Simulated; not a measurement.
# Au2S (Pn-3m) under strain

Au2S (started from an entry of an open crystallographic database), relaxed with r2SCAN in a PAW code. Space group Pn-3m (No. 224), cubic; conventional cell a = 5.280 Å, 24.53 Å³ an atom. Around S lie 4 Au at 2.29 Å; around Au lie 2 S at 2.29 Å.

The axes x, y and z are those of this cell:
```
S Au
1.0
     5.27983    0.00000    0.00000
     0.00000    5.27983    0.00000
     0.00000    0.00000    5.27983
S Au
2 4
Direct
  0.00000 0.00000 0.00000
  0.50000 0.50000 0.50000
  0.25000 0.25000 0.25000
  0.25000 0.75000 0.75000
  0.75000 0.75000 0.25000
  0.75000 0.25000 0.75000
```

Unstrained: With PBE the gap is 2.123 eV and direct, at Γ. With r2SCAN the gap is 2.436 eV and direct, at Γ. The HSE06 gap is direct at Γ: 2.895 eV. Meshes: PBE 6×6×6, r2SCAN 6×6×6, HSE06 4×4×4. Strains are changes of length per length. After each strain the atoms were relaxed again with r2SCAN within the symmetry that the strain leaves, so tilts or polar shifts that break it weren't tested; points keep the names that they have in the unstrained zone. The values are computed, spin-unpolarised, and not measurements.

Changes of the least gap in eV (an overlap counts as a negative gap):
```
                           strain  volume change (%)  space group     PBE  r2SCAN   HSE06  energy rise, r2SCAN (meV/atom)
         uniaxial +4.15 % along z               +4.1     P4_2/nnm  -0.294  -0.240  +0.018                            10.8
isotropic -0.66 % on every length               -2.0        Pn-3m  -0.090  -0.088  -0.103                             2.2
         uniaxial +1.14 % along y               +1.1     P4_2/nnm  -0.078  -0.014  +0.012                             0.9
```

Uniaxial +4.15 % along z, other directions held. HSE06: the gap goes from 2.895 to 2.913 eV (+0.018 eV); with r2SCAN the top three valence levels at Γ, degenerate before, become 2+1 from the top over 193 meV. Stress change with r2SCAN, compression positive: xx -2.77, yy -2.77, zz -3.20 GPa.

Isotropic -0.66 % on every length. HSE06: the gap goes from 2.895 to 2.792 eV (-0.103 eV). Stress change with r2SCAN, compression positive: xx +1.63, yy +1.63, zz +1.63 GPa. For HSE06, dE_g/d ln V = 5.2 eV over this step.

Uniaxial +1.14 % along y, other directions held. HSE06: the gap goes from 2.895 to 2.907 eV (+0.012 eV); with r2SCAN the top three valence levels at Γ, degenerate before, become 2+1 from the top over 55 meV. Stress change with r2SCAN, compression positive: xx -0.83, yy -0.92, zz -0.83 GPa.

Spin-orbit coupling is left out, which matters wherever the heavy atoms make up the band edges.

The meshes of the hybrids are coarse, so their gaps aren't converged to the digits shown.

The splittings at Γ are without spin-orbit coupling, which regroups them where it is of like size or larger.

Wall times with 6 atoms in the input: PBE single point (4 runs), 4.1 to 8.9 s each; r2SCAN single point (4 runs), 10 to 19 s each; HSE06 single point (4 runs), 1.8 to 2.3 min each. They ran on 4 threads of Arm Neoverse N1. Launch command: `dft run input.yaml --threads 4 --pin off --max-ram 4608MiB --backend cpu --events-out ev --progress --plain --runs-dir out`. The times give a sense of scale, and aren't a controlled comparison. The hosts were shared with other jobs. The program was a development build.
